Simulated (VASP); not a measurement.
# SrAlGe (P-6m2) in VASP: single point with PBEsol

Aim: the single point of SrAlGe with PBEsol.

Program: VASP 6.6.1. These are calculated values, not measurements. Logs are shortened: lines on timing, memory, paths and dates and some standing lists are left out, and cuts for length are marked.

**1. The cell of the first run**

Symmetry: P-6m2, No. 187, hexagonal system. Conventional cell: a = 4.297 Å, b = 4.297 Å, c = 4.779 Å, α = 90.00°, β = 90.00°, γ = 120.00°. Sr (site symmetry -6m2) has 6 Al at 3.44 Å and 6 Ge at 3.44 Å and 6 Sr at 4.30 Å within 4.5 Å. Al (site symmetry -6m2) has 3 Ge at 2.48 Å within 3.3 Å. Ge (site symmetry -6m2) has 3 Al at 2.48 Å within 3.3 Å.

**2. Single point, PBEsol**

Input file INCAR:

```
ALGO     = Normal         # electronic algorithm
EDIFF    = 1E-6           # SCF threshold, eV
ENCUT    = 500            # plane-wave cutoff, eV
GGA      = PS             # functional
GGA_COMPAT= F            
ISIF     = 2              # what is computed and relaxed
ISMEAR   = -1             # smearing method
LASPH    = T              # aspherical terms in the spheres
LCHARG   = F              # write CHGCAR
LREAL    = F              # projectors in reciprocal space
LWAVE    = F              # write WAVECAR
NBANDS   = 20             # bands
NELM     = 120            # most SCF steps
PREC     = Accurate       # precision mode
SIGMA    = 0.15           # smearing width, eV
```

Input file KPOINTS:

```
k-points
0
Gamma
  6 6 5
```

Input file POSCAR:

```
SrAlGe
1.0
    4.2965190000      0.0000000000      0.0000000000
   -2.1482595000      3.7208946018      0.0000000000
    0.0000000000      0.0000000000      4.7790220000
Sr Al Ge
1 1 1
Direct
    0.0000000000      0.0000000000      0.0000000000
    0.6666670000      0.3333330000      0.5000000000
    0.3333330000      0.6666670000      0.5000000000
```

Potentials or basis: VASP PAW PBE potentials, release 64 (Sr_sv, Al, Ge_d).

Command:

```sh
$ cat potpaw_PBE.64/Sr_sv/POTCAR potpaw_PBE.64/Al/POTCAR potpaw_PBE.64/Ge_d/POTCAR > POTCAR
$ mpirun -np 1 vasp_std > vasp.out
```

OUTCAR:

```text
EDIFF = 1E-6
   ENCUT = 500
   GGA = PS
   ISIF = 2
   ISMEAR = -1
   LASPH = T
   LREAL = F
   NELM = 120
   PREC = Accurate

 ion  position               nearest neighbor table
   1  0.000  0.000  0.000-   2 3.44   3 3.44   2 3.44   3 3.44   3 3.44   3 3.44   2 3.44   2 3.44
                             2 3.44   2 3.44   3 3.44   3 3.44
   2  0.667  0.333  0.500-   3 2.48   3 2.48   3 2.48   1 3.44   1 3.44   1 3.44   1 3.44   1 3.44
                             1 3.44
   3  0.333  0.667  0.500-   2 2.48   2 2.48   2 2.48   1 3.44   1 3.44   1 3.44   1 3.44   1 3.44
                             1 3.44

  LATTYP: Found a hexagonal cell.
 ALAT       =     4.2965190000
 C/A-ratio  =     1.1123009115

  Lattice vectors:

 A1 = (   4.2965190000,   0.0000000000,   0.0000000000)
 A2 = (  -2.1482595000,   3.7208946018,   0.0000000000)
 A3 = (   0.0000000000,   0.0000000000,   4.7790220000)

Analysis of symmetry for initial positions (statically):
=====================================================================
 Subroutine PRICEL returns:
 Original cell was already a primitive cell.

 Routine SETGRP: Setting up the symmetry group for a
 hexagonal supercell.

 Subroutine GETGRP returns: Found 12 space group operations
 (whereof 12 operations were pure point group operations)
 out of a pool of 24 trial point group operations.

The static configuration has the point symmetry D_3h.

Analysis of symmetry for dynamics (positions and initial velocities):
=====================================================================
 Subroutine PRICEL returns:
 Original cell was already a primitive cell.

 Routine SETGRP: Setting up the symmetry group for a
 hexagonal supercell.

 Subroutine GETGRP returns: Found 12 space group operations
 (whereof 12 operations were pure point group operations)
 out of a pool of 24 trial point group operations.

The dynamic configuration has the point symmetry D_3h.

 Subroutine INISYM returns: Found 12 space group operations
 (whereof 12 operations are pure point group operations),
 and found     1 'primitive' translations

----------------------------------------------------------------------------------------

                                     Primitive cell

  volume of cell :      76.4017

  direct lattice vectors                    reciprocal lattice vectors
[... 80 lines left out ...]
   LNONCOLLINEAR =      F non collinear calculations
   LSORBIT =      F    spin-orbit coupling
   LASPH  =      T    aspherical Exc in radial PAW
   ENCUT  =  500.0 eV  36.75 Ry    6.06 a.u.   7.83  7.83  8.71*2*pi/ulx,y,z
   NELM   =    120;   NELMIN=  2; NELMDL= -5     # of ELM steps
   EDIFF  = 0.1E-05   stopping-criterion for ELM
   LREAL  =      F    real-space projection
   EDIFFG = 0.1E-04   stopping-criterion for IOM
   NSW    =      0    number of steps for IOM
   IBRION =     -1    ionic relax: 0-MD 1-quasi-New 2-CG
   NFREE  =      0    steps in history (QN), initial steepest desc. (CG)
   ISIF   =      2    stress and relaxation
   ISYM   =      2    0-nonsym 1-usesym 2-fastsym
   POTIM  = 0.5000    time-step for ionic-motion
   TEBEG  =    0.0;   TEEND  =   0.0 temperature during run
   PSTRESS=    0.0 pullay stress
   NELECT =      27.0000    total number of electrons
   NUPDOWN=      -1.0000    fix difference up-down
   EMIN   =  10.00;   EMAX   =-10.00  energy-range for DOS
   EFERMI =   0.00;   METHOD = LEGACY
   ISMEAR =    -1;   SIGMA  =   0.15  broadening in eV -4-tet -1-fermi 0-gaus
   EFERMI_NEDOS =   21; number of points for ismear=-14 and -15
   IALGO  =     38    algorithm
   IMIX   =      4    mixing-type and parameters
     AMIX     =   0.40;   BMIX     =  1.00
     AMIX_MAG =   1.60;   BMIX_MAG =  1.00
  volume/ion in A,a.u.               =      25.47       171.86
  Fermi-wavevector in a.u.,A,eV,Ry     =   1.157431  2.187227 18.226992  1.339646
  Thomas-Fermi vector in A             =   2.294042
   LORBIT       =      0    0 simple, 1 ext, 2 COOP (PROOUT), +10 PAW based schemes
   GGA     = PS    functional components
   LHFCALC =     F    Hartree Fock is set to
   AEXX    =    0.0000 exact exchange contribution
   IVDW    =     0    specifies the selected vdW correction
   LEPSILON=     F    determine dielectric tensor
   LRPA    =     F    only Hartree local field effects (RPA)
 non-spin polarized calculation
  energy-cutoff  :      500.00
  volume of cell :       76.40
 maximum number of plane-waves:      1956
 NGX is ok and might be reduce to    32
   NGX = 15   NGY = 15   NGZ = 17

 number of electron      26.9999997 magnetization

 Free energy of the ion-electron system (eV)
  ---------------------------------------------------
  ext. energy  EPLUGINS =         0.00000000
  ---------------------------------------------------
  free energy    TOTEN  =       -12.38105016 eV

  energy without entropy =      -12.28890284  energy(sigma->0) =      -12.33497650

 E-fermi :   4.3271     XC(G=0):  -9.5191

 val. band max:        4.2819579239   @ k =   0.3333   0.1667   0.2000
 cond. band min:       4.4049119584   @ k =   0.3333   0.3333   0.0000
 fundamental gap:      0.1229540345
 Fermi energy:         4.3270987038

 k-point     1 :       0.0000    0.0000    0.0000
  band No.  band energies     occupation
      1     -31.0387      2.00000
      2     -19.9006      2.00000
      3     -19.9006      2.00000
      4     -19.8761      2.00000
      5     -19.8676      2.00000
      6     -19.8676      2.00000
[... 472 lines left out ...]
     19       9.3184      0.00000
     20       9.4027      0.00000

------------------------ aborting loop because EDIFF is reached ----------------------------------------

  FORCE on cell =-STRESS in cart. coord.  units (eV):
  Direction    XX          YY          ZZ          XY          YZ          ZX
  --------------------------------------------------------------------------------------
  -------------------------------------------------------------------------------------
  Total       -0.3188321     -0.3188321     -0.7902521      0.0000000      0.0000000      0.0000000
  in kB       -6.6860483     -6.6860483    -16.5719312      0.0000000      0.0000000      0.0000000
  external PRESSURE =      -9.9813426 kB  Pullay stress =       0.0000000 kB

 VOLUME and BASIS-vectors are now :
 -----------------------------------------------------------------------------
  energy-cutoff  :      500.00
  volume of cell :       76.40
      direct lattice vectors                 reciprocal lattice vectors
     4.296519000  0.000000000  0.000000000     0.232746556  0.134376287  0.000000000
    -2.148259500  3.720894602  0.000000000     0.000000000  0.268752574  0.000000000
     0.000000000  0.000000000  4.779022000     0.000000000  0.000000000  0.209247834

 POSITION                                       TOTAL-FORCE (eV/Angst)
 -----------------------------------------------------------------------------------
      0.00000      0.00000      0.00000         0.000000     -0.000000      0.000000
      2.14826      1.24030      2.38951         0.000000     -0.000000      0.000000
     -0.00000      2.48060      2.38951        -0.000000      0.000000      0.000000
 -----------------------------------------------------------------------------------
    total drift:                                0.001490     -0.000860      0.000000

  FREE ENERGIE OF THE ION-ELECTRON SYSTEM (eV)
  ---------------------------------------------------
  free  energy   TOTEN  =       -12.3810501587 eV

  energy  without entropy=      -12.2889028381  energy(sigma->0) =      -12.33497650
```

OSZICAR:

```text
N       E                     dE             d eps       ncg     rms          rms(c)
DAV:   1     0.186773580016E+03    0.18677E+03   -0.13024E+04  1000   0.226E+03
DAV:   2     0.968408268526E+01   -0.17709E+03   -0.17089E+03   880   0.553E+02
DAV:   3    -0.116430182547E+02   -0.21327E+02   -0.21145E+02   976   0.117E+02
DAV:   4    -0.125329059118E+02   -0.88989E+00   -0.88802E+00  1180   0.237E+01
DAV:   5    -0.125842474511E+02   -0.51342E-01   -0.51334E-01  1204   0.518E+00    0.163E+01
DAV:   6    -0.124278488632E+02    0.15640E+00   -0.20621E-01  1248   0.254E+00    0.973E+00
DAV:   7    -0.123830728312E+02    0.44776E-01   -0.21548E-01  1148   0.353E+00    0.659E-01
DAV:   8    -0.123809793570E+02    0.20935E-02   -0.30766E-02  1168   0.780E-01    0.287E-01
DAV:   9    -0.123810430103E+02   -0.63653E-04   -0.12214E-03  1172   0.294E-01    0.118E-01
DAV:  10    -0.123810499454E+02   -0.69351E-05   -0.66917E-05  1136   0.954E-02    0.337E-02
DAV:  11    -0.123810503099E+02   -0.36451E-06   -0.14604E-05  1344   0.420E-02    0.104E-02
DAV:  12    -0.123810501587E+02    0.15124E-06   -0.12494E-06   716   0.562E-03
   1 F= -.12381050E+02 E0= -.12334976E+02  d E =-.921473E-01
```

stdout:

```text
POSCAR found type information on POSCAR SrAlGe
 POSCAR found :  3 types and       3 ions
 scaLAPACK will be used
 -----------------------------------------------------------------------------
|                                                                             |
|                                                                             |
|     You enforced a specific xc type in the INCAR file but a different       |
|     I HOPE YOU KNOW WHAT YOU ARE DOING!                                     |
|                                                                             |
 -----------------------------------------------------------------------------

 LDA part: xc-table for (Slater+PW92), standard interpolation
 POSCAR, INCAR and KPOINTS ok, starting setup
 FFT: planning ... GRIDC
 FFT: planning ... GRID_SOFT
 FFT: planning ... GRID
 WAVECAR not read
 entering main loop
```

Wall time 29 s (1 thread of Intel Xeon 8481C, shared host); peak memory 0.2 GiB.

What came out:

* Free energy: -12.3811 eV
* Pressure: -1.0 GPa
* Band gap on the k mesh: zero (an odd number of electrons rules out a gap without spin polarisation)

Stress tensor (GPa, compression positive):
```
-0.67  0.00  0.00
 0.00 -0.67  0.00
 0.00  0.00 -1.66
```

Levels at points of the mesh, in eV from the Fermi level:
| k point | band 11 | band 12 | band 13 | band 14 | band 15 | band 16 | band 17 | band 18 |
| --- | --- | --- | --- | --- | --- | --- | --- | --- |
| (0.00, 0.00, 0.00) | -1.70 | -1.28 | -1.28 | -0.66 | 0.55 | 2.70 | 2.70 | 4.15 |
| (0.50, 0.00, 0.00) | -6.04 | -2.14 | -1.41 | -0.57 | 1.55 | 2.57 | 3.14 | 3.39 |

Caveat: the PAW data sets were made with another functional, which shifts forces and pressure a little.

The gap in the log of VASP goes by the Fermi energy; the results here count the filled bands.